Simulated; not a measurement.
**GaSb: restoring forces**

GaSb is deformed so: atom 1 (Ga) moved by (0.057, 0.057, 0.000) Å. What stress and forces result, by LAPW, PAW and all-electron datasets made for the crystal?

The COD entry's cell or inner coordinates are ideal or old and differ from later refinements, so a difference from it is no clean test against experiment.

Computed with an electronic-structure code (DFT PBE, scalar-relativistic, unless a step's input says otherwise).

### Step 1. The starting structure

The structure is cubic, space group F-43m (No. 216). The conventional cell has a = 6.118 Å, b = 6.118 Å, c = 6.118 Å, α = 90.00°, β = 90.00°, γ = 90.00°. Ga (site symmetry -43m) is surrounded by 4 Sb at 2.65 Å. Sb (site symmetry -43m) is surrounded by 4 Ga at 2.65 Å.

As a file:

```xyz
2
Lattice="0.0000 3.0590 3.0590 3.0590 0.0000 3.0590 3.0590 3.0590 0.0000" Properties=species:S:1:pos:R:3 pbc="T T T"
Ga    0.0000    0.0000    0.0000
Sb    4.5885    4.5885    4.5885
```

Atoms are numbered in the order of the input: Ga1, Sb2.

### Step 2. After the deformation

Space group F-43m before, Cm after.

### Step 3. LAPW, all electrons

File input.yaml:

```yaml
crystal:
  lattice:
    - [0.0, 3.059, 3.059]
    - [3.059, 0.0, 3.059]
    - [3.059, 3.059, 0.0]
  atoms:
    - { symbol: Ga, position: [0.0, 0.0, 0.0184926447] }
    - { symbol: Sb, position: [0.75, 0.75, 0.75] }
kpoints:
  mp_grid: { grid: [9, 9, 9] }
scf:
  occupations: { method: fermi_dirac, width: 0.05 }
hamiltonian:
  xc: pbe
  pseudopotentials: { kind: all_electron, lapw: { basis_error: 0.0005 } }
output:
  forces: true
  stress: true
  eigenvalues: true
```

What it wrote, cut to the lines that bear on the results:

```text
LAPW: plane waves up to 9.147 Å⁻¹, error target 5.0e-4 eV per atom; small_component_spin mean_spin; Ga in spheres of 1.268 Å, 21 of its electrons in bands, Dirac shells []; Sb in spheres of 1.316 Å, 23 of its electrons in bands, Dirac shells []
[...]
Pseudopotentials: kind: all_electron
Pseudopotential: Ga, LAPW, valence charge 21, Koelling and Harmon's equation, gaussian nucleus
Pseudopotential: Sb, LAPW, valence charge 23, Koelling and Harmon's equation, gaussian nucleus
Functional definition: PBE
[...]
Crystal: 2 atoms, lattice volume = 57.249 Å³
Basis set: ecut = 318.7741916445436 eV, 725 PW (Γ), exchange–correlation at level 2
Bands: 27, of which v1, the nominal top of the filled ones, is band 22 counted from 1 (21 counted from 0)
Symmetry: 2 space group operations
Space group: Cm (ITA 8), of the structure as read, at distance tolerance 3.9e-5 Å
k-points: 205 of 729 (time reversal used)
[...]
SCF iter   1: F=—  HF=-229268.379605 eV  |F-HF|=—  |Δ(HF+E_count)|=         —  Δρ=2.14e-2  dr2=3.00e-1  ethr=6.77e-4  ⟨swp⟩=2.8  Hψ=35735  notcnv=0
[...]
the basis was enlarged: its passes take 211.1 KiB over the memory plan, 1 of 1 planned eigensolver slots
[...]
SCF iter   7: F=-229268.322243 eV  HF=-229268.322243 eV  |F-HF|=4.67e-8  |Δ(HF+E_count)|=   1.97e-7  Δρ=6.80e-6  dr2=2.66e-8  ethr=8.72e-10  ⟨swp⟩=3.0  Hψ=16207  notcnv=0
[...]
SCF converged after 7 iterations
Free energy (F): -229268.322243 eV
[...]
E sigma→0 (E₀):  -229268.322062 eV
Entropy (-TS):   -0.000361 eV (-0.181 meV/atom)
Fermi energy:    9.937825 eV
[...]
--- Forces (eV/Å), atoms counted from 1 ---
  atom   1  Ga    -0.45635374    -0.45635374     0.07046741
  atom   2  Sb     0.45635385     0.45635385    -0.07046611
[...]
--- Stress (GPa, compression-positive) ---
        2.452576       0.159746      -1.209015
        0.159746       2.452576      -1.209015
       -1.209015      -1.209015       2.532377
  P = ⅓ Tr σ = 2.4792 GPa (24.792 kbar)
--- Band table (eV; the first three rows and the last of 205) ---
[...]
```

It took 4.2 min on 1 thread, shared host.

This run gives: pressure 2.48 GPa; gap on the k mesh 0.19 eV (an odd mesh misses the zone boundary); largest force 0.649 eV/Å.

### Step 4. Frozen-core PAW

Edit input.yaml of step 3 so:

```diff
@@ -14,3 +14,3 @@
   xc: pbe
-  pseudopotentials: { kind: all_electron, lapw: { basis_error: 0.0005 } }
+  pseudopotentials: { kind: paw }
 output:
@@ -19 +19,2 @@
   eigenvalues: true
+  efg: { contact_densities: true }
```

What it wrote, cut to the lines that bear on the results:

```text
Sb: output.efg is read without spin–orbit coupling, which moves field gradients at and beside such atoms by some per cent and up to a factor of two; PAW files take it under magnetization.noncollinear and magnetization.spin_orbit
[...]
Pseudopotentials: kind: paw
Pseudopotential: Ga, paw, valence charge 13, recommended cutoff 420 eV (normal)
Pseudopotential: Sb, paw, valence charge 15, recommended cutoff 420 eV (normal)
Functional definition: PBE
[...]
Crystal: 2 atoms, lattice volume = 57.249 Å³
Basis set: ecut = 420 eV, 1139 PW (Γ), exchange–correlation on 60×60×60 points (8 copies of the dense FFT grid, shifted against one another)
Bands: 18, of which v1, the nominal top of the filled ones, is band 14 counted from 1 (13 counted from 0)
Symmetry: 2 space group operations
Space group: Cm (ITA 8), of the structure as read, at distance tolerance 3.9e-5 Å
[...]
  atom   1  Ga    -0.45644593    -0.45644593     0.07051050
  atom   2  Sb     0.45645506     0.45645506    -0.07051127
[...]
--- Stress (GPa, compression-positive) ---
        2.448676       0.159707      -1.210044
        0.159707       2.448676      -1.210044
       -1.210044      -1.210044       2.528498
  P = ⅓ Tr σ = 2.4753 GPa (24.753 kbar)
--- PAW observables at the nuclei: V_zz in 10²¹ V/m², potentials from the cell's mean, atoms counted from 1 ---
  atom   1  Ga V_zz =    -1.716044   η = 0.9638   by run symmetry: allowed
            electrostatic potential = -4130.913395 V   contact ρ = 187424.029204 e/Å³
  atom   2  Sb V_zz =    -0.612075   η = 0.5748   by run symmetry: allowed
            electrostatic potential = -8407.446510 V   contact ρ = 1350066.109421 e/Å³
--- Band table (eV; the first three rows and the last of 205) ---
  k-point 0: bands = ["-21.0647", "-21.0566", "-21.0462", "-21.0339", "-21.0322", "-7.3070", "-7.2986", "-7.2940", "-7.2495", "-7.2495", "-3.7722", "7.4636", "7.7136", "7.7418", "7.9412", "10.3291", "10.4851", "10.6862"]
[...]
```

It took 33 s on 1 thread, shared host.

Result: pressure 2.48 GPa; gap on the k mesh 0.20 eV (an odd mesh misses the zone boundary); largest force 0.649 eV/Å; Vzz Ga1 -1.72 (η = 0.96), Sb2 -0.61 (η = 0.57) (10²¹ V/m²).

### Step 5. All-electron PAW on datasets made for the crystal

Edit input.yaml of step 4 so:

```diff
@@ -14,3 +14,3 @@
   xc: pbe
-  pseudopotentials: { kind: paw }
+  pseudopotentials: { kind: all_electron, datasets: crystal }
 output:
```

What it wrote, cut to the lines that bear on the results:

```text
[...]
Sb: output.efg is read without spin–orbit coupling, which moves field gradients at and beside such atoms by some per cent and up to a factor of two; PAW files take it under magnetization.noncollinear and magnetization.spin_orbit
[...]
Pseudopotentials: kind: all_electron
Pseudopotential: Ga, paw, valence charge 13, recommended cutoff 280 eV (normal), Koelling and Harmon's equation, gaussian nucleus
Pseudopotential: Sb, paw, valence charge 15, recommended cutoff 280 eV (normal), Koelling and Harmon's equation, gaussian nucleus
Functional definition: PBE
[...]
Crystal: 2 atoms, lattice volume = 57.249 Å³
Basis set: ecut = 280 eV, 609 PW (Γ), exchange–correlation on 48×48×48 points (8 copies of the dense FFT grid, shifted against one another)
Bands: 18, of which v1, the nominal top of the filled ones, is band 14 counted from 1 (13 counted from 0)
Symmetry: 2 space group operations
[...]
  atom   1  Ga    -0.45644991    -0.45644991     0.07050709
  atom   2  Sb     0.45644926     0.45644926    -0.07050901
[...]
--- Stress (GPa, compression-positive) ---
        2.452144       0.159865      -1.209393
        0.159865       2.452144      -1.209393
       -1.209393      -1.209393       2.531978
  P = ⅓ Tr σ = 2.4788 GPa (24.788 kbar)
--- PAW observables at the nuclei: V_zz in 10²¹ V/m², potentials from the cell's mean, atoms counted from 1 ---
  atom   1  Ga V_zz =    -1.723957   η = 0.9650   by run symmetry: allowed
            electrostatic potential = -4130.899807 V   contact ρ = 187493.741790 e/Å³
  atom   2  Sb V_zz =    -0.571103   η = 0.5440   by run symmetry: allowed
            electrostatic potential = -8407.385446 V   contact ρ = 1349951.131937 e/Å³
--- Band table (eV; the first three rows and the last of 205) ---
  k-point 0: bands = ["-18.9980", "-18.9901", "-18.9805", "-18.9680", "-18.9665", "-5.2306", "-5.2222", "-5.2174", "-5.1733", "-5.1733", "-1.7000", "9.5349", "9.7847", "9.8181", "10.0123", "12.4013"]
[...]
```

Run time: 88 s. Hardware: 1 thread, shared host.

Result: pressure 2.48 GPa; gap on the k mesh 0.19 eV (an odd mesh misses the zone boundary); largest force 0.649 eV/Å; Vzz Ga1 -1.72 (η = 0.96), Sb2 -0.57 (η = 0.54) (10²¹ V/m²).

### Step 6. Side by side

Stress (GPa, compression positive):

```
          method    xx    yy    zz     yz     xz    xy
            LAPW  2.45  2.45  2.53  -1.21  -1.21  0.16
             PAW  2.45  2.45  2.53  -1.21  -1.21  0.16
crystal datasets  2.45  2.45  2.53  -1.21  -1.21  0.16
```

Forces (eV/Å):

```
atom  LAPW x  LAPW y  LAPW z   PAW x   PAW y   PAW z  crystal datasets x  crystal datasets y  crystal datasets z
 Ga1  -0.456  -0.456   0.070  -0.456  -0.456   0.071              -0.456              -0.456               0.071
 Sb2   0.456   0.456  -0.070   0.456   0.456  -0.071               0.456               0.456              -0.071
```

| method | pressure (GPa) | gap on the k mesh (eV) | largest force (eV/Å) | Vzz Ga1 (10²¹ V/m²) | Vzz Sb2 (10²¹ V/m²) | SCF cycles, all passes | time |
| --- | --- | --- | --- | --- | --- | --- | --- |
| LAPW | 2.48 | 0.19 | 0.649 | – | – | 7 | 4.2 min |
| PAW | 2.48 | 0.20 | 0.649 | -1.72 | -0.61 | 6 | 33 s |
| crystal datasets | 2.48 | 0.19 | 0.649 | -1.72 | -0.57 | 8 | 88 s |

### Step 7. What came out

| quantity | value |
| --- | --- |
| pressure | LAPW 2.48, PAW 2.48, crystal datasets 2.48 GPa |
| largest shear or deviatoric stress (LAPW) | 1.21 GPa |
| force on Ga1 along the move | -0.645 eV/Å |

In words: Ga1 feels a force against its move, a stiffness of 8.07 eV/Å² with all periodic images moving together. No run of the undeformed cell stands beside it, so the pressure holds what the given cell had before the change. PAW: stress within 0.01 GPa of LAPW, forces within 1 meV/Å. Crystal datasets: stress within 0.01 GPa of LAPW, forces within 1 meV/Å. Spin-orbit coupling is left out, though the cell holds Sb; in elements this heavy it can shift bands and gaps by tenths of an eV.
